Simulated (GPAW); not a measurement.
The system is BaO2.

```
Ba O
1.0
    -1.90080    1.90080    3.38930
     1.90080   -1.90080    3.38930
     1.90080    1.90080   -3.38930
Ba O
1 2
Direct
  0.00000 0.00000 0.00000
  0.60930 0.60930 0.00000
  0.39070 0.39070 0.00000
```

Base run:

- Program: GPAW 26.7.0
- Functional: LDA
- Potentials or basis: the program's PAW data sets (release 1.2.1) made for this functional
- Cutoff: 800 eV
- Basis: pw
- k mesh: 10 × 10 × 10
- Occupations: fermi-dirac, width 0.05 eV
- Spin: no spin polarisation

Its results: band gap on the k mesh 1.97 eV, direct; pressure -3.9 GPa; largest force 0.498 eV/Å.

Task: The run is repeated on the same cell with these changes: functional from LDA to RPBE. What comes out?

Result: Band gap on the k mesh 2.34 eV, direct; pressure 7.6 GPa; largest force 0.260 eV/Å.

RPBE binds less tightly than LDA, so the same cell stands under more pressure.

Caveats: spin-orbit coupling is left out, which moves the levels of the heavy elements.

Wall-clock times with 3 atoms in the input: LDA band structure, 3.1 min on one thread of Arm Neoverse V1; RPBE band structure, 5.5 min on one thread of Arm Neoverse N1. This isn't a like-for-like benchmark. The hosts were shared with other jobs, which can slow a run.
